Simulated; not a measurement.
# ZrOs: sound and stiffness along [100], [110] and [111]

Computed with an electronic-structure code, DFT PBEsol, scalar-relativistic, plane waves, PAW. Cutoff 420 eV, 14×14×14 k-points (Γ-centred), Fermi-Dirac smearing of 0.15 eV. No spin polarisation.

The cell, relaxed at this level:
```
Zr Os
1.0
     3.24689    0.00000    0.00000
     0.00000    3.24689    0.00000
     0.00000    0.00000    3.24689
Zr Os
1 1
Direct
  0.50000 0.50000 0.50000
  0.00000 0.00000 0.00000
```

In a metal, frequencies and elastic constants depend on the k mesh and the smearing, soft modes and shear constants most. Spin–orbit coupling is left out, which can shift energies with elements as heavy as these.

With ions relaxed, on the cubic axes: C11 = 387.7, C12 = 143.1, C44 = 95.4 GPa. The density is 13.654 g/cm³.

Question: Is the crystal stable against strain, and how anisotropic is it?

Answer: Born's conditions hold: C11 + 2C12 = 673.9, C11 − C12 = 244.6 and C44 = 95.4 GPa are all positive. B = (C11 + 2C12)/3 = 224.6 GPa. The two shear moduli are C44 and C′ = (C11 − C12)/2 = 122.3 GPa, so Zener's ratio is A = C44/C′ = 0.78: the shear C44 is the soft one, as in NaCl, KCl, the halide perovskites and the bcc metals V, Nb, Cr and Mo. The Cauchy pressure C12 − C44 is 47.7 GPa; it would vanish for pair forces between atoms on inversion centres at zero pressure, and a positive value is usual with metallic or many-body binding.

Question: Give the sound speeds along the three symmetry directions.

Answer: The Christoffel equation gives ρv² for each branch:
```tsv
direction	branch	ρv²	GPa	v (m/s)
[100]	L	C11	387.7	5329
[100]	T (×2)	C44	95.4	2643
[110]	L	(C11 + C12 + 2C44)/2	360.8	5140
[110]	T, u ∥ [001]	C44	95.4	2643
[110]	T, u ∥ [1-10]	(C11 − C12)/2	122.3	2993
[111]	L	(C11 + 2C12 + 4C44)/3	351.8	5076
[111]	T (×2)	(C11 − C12 + C44)/3	113.3	2881
```

Question: How does Young's modulus depend on direction?

Answer: Inverting gives S11 = 3.220, S12 = -0.868, S44 = 10.483 TPa⁻¹. Along a unit vector (l, m, n), 1/E = S11 − 2(S11 − S12 − S44/2)(l²m² + m²n² + n²l²), where the last bracket is 0, 1/4 and 1/3 for [100], [110] and [111]: E = 311, 263 and 251 GPa. With A < 1 the cube edge is stiffest. For a film on (001), the biaxial modulus is C11 + C12 − 2C12²/C11 = 425 GPa and the normal strain is −2C12/C11 = -0.74 times the in-plane one.

Wall-clock times: PBEsol phonon run, 55 s; PBEsol elastic-constant run (2 atoms), 1.7 min. They ran on one thread of Arm Neoverse V1. Launch command: `dft run input.yaml --threads 1 --pin off --max-ram 3072MiB --backend cpu --events-out ev --progress --plain --runs-dir out`. Each time covers all that its run computed. The hosts were shared with other jobs. The program was a development build.
